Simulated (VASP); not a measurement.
# TlCl: band gap, by functional

TlCl, Pm-3m (no. 221), 2 atoms in the cell.

| Functional | Gap, path and mesh (eV) | Direct gap, path and mesh (eV) | Gap on the mesh (eV) |
|---|---|---|---|
| PBE | 2.08 | 2.08 | 2.08 |
| Becke-Johnson (c = 1) | 2.50 | 2.50 | 2.50 |
| TASK | 3.87 | 3.87 | 3.87 |
| LAK | 2.76 | 2.76 | 2.76 |

Limits: Spin-orbit coupling is left out, and with elements this heavy it changes the gap.

## Input of the first row

INCAR.step1:
```
PREC = Accurate
ENCUT = 520
EDIFF = 1E-5
ISMEAR = 0
SIGMA = 0.02
LREAL = F
LASPH = T
GGA_COMPAT = F
ALGO = Normal
NELM = 150
ISIF = 2
LWAVE = T
LCHARG = F
GGA = PE
NBANDS = 17
KPAR = 2
```

INCAR.step2:
```
PREC = Accurate
ENCUT = 520
EDIFF = 1E-6
ISMEAR = 0
SIGMA = 0.02
LREAL = F
LASPH = T
GGA_COMPAT = F
ALGO = Normal
NELM = 300
ISIF = 0
LWAVE = F
LCHARG = F
ISTART = 1
GGA = PE
NBANDS = 17
LMIXTAU = T
KPAR = 2
```

KPOINTS:
```
k-points
0
Gamma
  6 6 6
```

KPOINTS_OPT:
```
path GXMGRX,MR
10
line-mode
reciprocal
 0.0000000000  0.0000000000  0.0000000000  G
 0.0000000000  0.5000000000  0.0000000000  X

 0.0000000000  0.5000000000  0.0000000000  X
 0.5000000000  0.5000000000  0.0000000000  M

 0.5000000000  0.5000000000  0.0000000000  M
 0.0000000000  0.0000000000  0.0000000000  G

 0.0000000000  0.0000000000  0.0000000000  G
 0.5000000000  0.5000000000  0.5000000000  R

 0.5000000000  0.5000000000  0.5000000000  R
 0.0000000000  0.5000000000  0.0000000000  X

 0.5000000000  0.5000000000  0.0000000000  M
 0.5000000000  0.5000000000  0.5000000000  R
```

POSCAR:
```
TlCl
1.0
    3.8340000000      0.0000000000      0.0000000000
    0.0000000000      3.8340000000      0.0000000000
    0.0000000000      0.0000000000      3.8340000000
Tl Cl
1 1
Direct
    0.0000000000      0.0000000000      0.0000000000
    0.5000000000      0.5000000000      0.5000000000
```

Commands (each step's output is kept before the next begins):
```
cat potpaw_PBE.64/Tl_d/POTCAR potpaw_PBE.64/Cl/POTCAR > POTCAR
cp INCAR.step1 INCAR
mpirun -np 2 vasp_std > vasp.out
cp INCAR.step2 INCAR
mpirun -np 2 vasp_std > vasp.out
```

Changes of the last row against the first:
```
(step 2)
- GGA = PE
+ METAGGA = LAK
```

VASP 6.6.1 took 17 s on 2 cores (Intel Xeon Platinum 8375C @ 2.90GHz (Ice Lake)), a shared host.
